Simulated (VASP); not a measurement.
TiH2:

```
Ti H
1.0
     0.00000    2.21580    2.21580
     2.21580    0.00000    2.21580
     2.21580    2.21580    0.00000
Ti H
1 2
Cartesian
  0.0000 0.0000 0.0000
  3.3237 3.3237 3.3237
  1.1079 1.1079 1.1079
```

* Program: VASP 6.6.1
* Task: single point
* Functional: PBE
* Potentials or basis: VASP PAW PBE potentials, release 64 (Ti_sv, H)
* Cutoff: 520 eV
* k mesh: 10 × 10 × 10
* Occupations: fermi-dirac, width 0.05 eV
* Spin: no spin polarisation

On this cell: pressure -0.8 GPa; largest force zero by symmetry; band gap on the k mesh none (metal or under the smearing width).

The same run follows on a disturbed copy (atoms moved at random, drawn with an rms of 0.05 Å):

```
CELL_PARAMETERS angstrom
0.00000 2.21580 2.21580
2.21580 0.00000 2.21580
2.21580 2.21580 0.00000
ATOMIC_POSITIONS crystal
Ti 0.00528 0.99482 0.00725
H 0.74443 0.74792 0.76723
H 0.24834 0.24418 0.25373
```

Task: What does the disturbed cell give?

Result: The energy (extrapolated to zero smearing) moves by +1.7 meV/atom; pressure -0.8 GPa; largest force 0.205 eV/Å; band gap on the k mesh none (metal or under the smearing width).

Forces in eV/Å, atoms in the order of the input:
```
Ti   0.078 -0.117 -0.149
H   -0.157 -0.003  0.073
H    0.079  0.120  0.075
```

Stress tensor (GPa, compression positive):
```
-0.76  0.01  0.52
 0.01 -0.76  1.07
 0.52  1.07 -0.76
```

Of two timed runs behind this (PBE single point; inputs of 3 atoms), the shorter took 28 s of wall time and the longer 2.9 min, on one MPI rank of AMD EPYC 7R13 (Zen 3). Launch command: `mpirun -np 1 vasp_std > vasp.out`. The hosts were shared with other jobs, which can slow a run.
